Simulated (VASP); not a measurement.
A calculation with VASP 6.6.1 of VO2 (native input, structure from a POSCAR):

INCAR

```
SYSTEM = VO2
  PREC = Accurate
  ENCUT = 520
  EDIFF = 1E-7
  ISMEAR = 0
  SIGMA = 0.1
  LREAL = .FALSE.
  LASPH = .TRUE.
  NELM = 150
  ALGO = Fast
  ISIF = 2
  LWAVE = .FALSE.
  LCHARG = .FALSE.
  ISPIN = 2
  MAGMOM = 2 0 0
  LORBIT = 11
  LMAXMIX = 4
  GGA = PE
  NBANDS = 24
```

KPOINTS

```
Automatic mesh
0
G
  10 10 6
  0 0 0
```

File POSCAR:

```
VO2
2.9432
    0.853518279424     -0.521064487633      0.000000000000
    0.853518279424      0.521064487633      0.000000000000
   -0.527625713509      0.000000000000      1.631975061158
V O
1 2
Direct
    0.0000000000      0.0000000000      0.0000000000
    0.2616710000      0.2616710000      0.7989200000
    0.7383290000      0.7383290000      0.2010800000
```

Potentials or basis: VASP PAW PBE potentials, release 54 (V_sv, O).

Command:

```console
$ cat potpaw_PBE.54/V_sv/POTCAR potpaw_PBE.54/O/POTCAR > POTCAR
$ mpirun -np 1 vasp_std > vasp.out
```

The cell comes from a database or a generator and needn't be the stable form of this composition.

Write the same calculation in another form: ASE script, Cartesian positions.

As run:

run.py

```python
from ase.calculators.vasp import Vasp
from ase.dft.bandgap import bandgap
from ase.io import read

atoms = read('VO2.xyz')
atoms.set_initial_magnetic_moments([2.0, 0.0, 0.0])
calc = Vasp(
    directory='calc',
    xc='pbe',
    pp='PBE',
    setups='recommended',
    pp_version='54',
    prec='Accurate',
    encut=520,
    ediff=1e-06,
    ismear=0,
    sigma=0.1,
    lreal=False,
    lasph=True,
    nelm=100,
    algo='Fast',
    isif=2,
    lwave=False,
    lcharg=False,
    ispin=2,
    lorbit=11,
    lmaxmix=4,
    kpts=[10, 10, 6],
    gamma=True,
)
atoms.calc = calc

print('energy (eV):', atoms.get_potential_energy())
print('free energy (eV):', atoms.get_potential_energy(force_consistent=True))
print('forces (eV/A):')
print(atoms.get_forces())
print('stress (eV/A^3, Voigt):', atoms.get_stress())
print('Fermi level (eV):', calc.get_fermi_level())
print('moment (muB):', atoms.get_magnetic_moment())
print('site moments (muB):', atoms.get_magnetic_moments())
gap, top, bottom = bandgap(calc)
print('band gap (eV):', gap, 'from (spin, k, band)', top, 'to', bottom)
```

The input VO2.xyz:

```xyz
3
Lattice="2.5120750000 -1.5335970000 0.0000000000 2.5120750000 1.5335970000 0.0000000000 -1.5529080000 0.0000000000 4.8032290000" Properties=species:S:1:pos:R:3 pbc="T T T"
V      0.0000000000      0.0000000000      0.0000000000
O      0.0740250953      0.0000000000      3.8373957127
O      3.3972169047      0.0000000000      0.9658332873
```

Potentials or basis: VASP PAW PBE potentials, release 54 (V_sv, O).

Launch:

```console
$ python run.py
```

Both were run:

|  | native input, structure from a POSCAR | ASE script, Cartesian positions |
| --- | --- | --- |
| Pressure | -6.6 GPa | -6.5 GPa |
| Largest force | 0.464 eV/Å | 0.464 eV/Å |
| Band gap on the k mesh | none (metal or under the smearing width) | none (metal or under the smearing width) |
| Net moment | 1.00 μB per cell | 1.00 μB per cell |
| Site moments | V +1.04; O -0.05 μB | V +1.04; O -0.05 μB |
| Valence electrons inside the program's atomic spheres | V 11.44; O 5.00 | V 11.44; O 5.00 |

Keys that steer only the numerical path or the files written may differ.

Caveat: semilocal functionals often make such compounds metallic where correlation or magnetic order opens a gap, which also shifts bond lengths.

Timing: of two timed runs behind this (PBE single point; inputs of 3 atoms), the shorter took 4.2 min of wall time and the longer 5.2 min, on one MPI rank of Intel Xeon Platinum 8259CL (Skylake/Cascade Lake). The hosts were shared, so the times are rough.
